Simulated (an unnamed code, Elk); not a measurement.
# CeMg: Fourier components of the all-electron density

```
CELL_PARAMETERS angstrom
3.83872 0.00000 0.00000
0.00000 3.83872 0.00000
0.00000 0.00000 3.83872
ATOMIC_POSITIONS crystal
Ce 0.50000 0.50000 0.50000
Mg 0.00000 0.00000 0.00000
```

Atom numbers follow the list: Ce1, Mg2.

Structure from Materials Project entry mp-1062 (possibly hypothetical), not relaxed further.

Semilocal functionals without a Hubbard term describe localised f shells poorly; where the shell is localised, the real material differs.

Spin–orbit coupling is left out, though it moves levels of the heavy atoms by tenths of an eV or more.

Method: DFT, PBE, all-electron APW+lo, Dirac cores, scalar-relativistic bands (Elk 11.2.3 with local patches).

The runs use a Γ-centred 8×8×8 k mesh, Fermi–Dirac smearing of 0.0816 eV, R·Kmax = 8 on the mean sphere radius, lmax = 10, no spin polarisation; Elk's stock basis has no local orbital for empty d or f shells, so empty levels can lie too high; the unnamed code's LAPW agrees with Elk's plain run of this crystal in finding no gap (where the two part, Elk's levels and gaps are left out).

|F| is in electrons for the cell listed above (2 atoms), for atoms at rest (no thermal factor, no anomalous dispersion); h k l refer to that cell's reciprocal vectors, one member of each set of equal d and |F|.

| h k l | count | d (Å) | sin θ/λ (1/Å) | F modulus (e) |
| --- | --- | --- | --- | --- |
| 1 0 0 | 6 | 3.8387 | 0.130 | 41.11 |
| 1 -1 0 | 12 | 2.7144 | 0.184 | 56.08 |
| 1 1 1 | 8 | 2.2163 | 0.226 | 36.28 |
| 0 0 2 | 6 | 1.9194 | 0.261 | ? |
| 1 2 0 | 24 | 1.7167 | 0.291 | ? |
| 1 -2 1 | 24 | 1.5672 | 0.319 | ? |
| 0 2 -2 | 12 | 1.3572 | 0.368 | 43.12 |
| 0 3 0 | 6 | 1.2796 | 0.391 | 29.24 |
| 1 -2 2 | 24 | 1.2796 | 0.391 | 29.23 |
| 3 1 0 | 24 | 1.2139 | 0.412 | 40.65 |
| 1 -3 1 | 24 | 1.1574 | 0.432 | 27.97 |
| 2 -2 -2 | 8 | 1.1081 | 0.451 | 38.58 |

Task: Fill in the row 1 2 0.

Result: |F| = 33.03 e.

Task: Fill in the row 0 0 2.

Result: |F| = 50.33 e.

Task: Fill in the row 1 -2 1.

Result: |F| = 46.25 e.

Task: What is F(000)?

Result: The number of electrons in the cell, 70.

Wall time of the runs with 2 atoms in the input: unnamed code, 23 s. They ran on one thread (processor not recorded). The unnamed code was a development build.
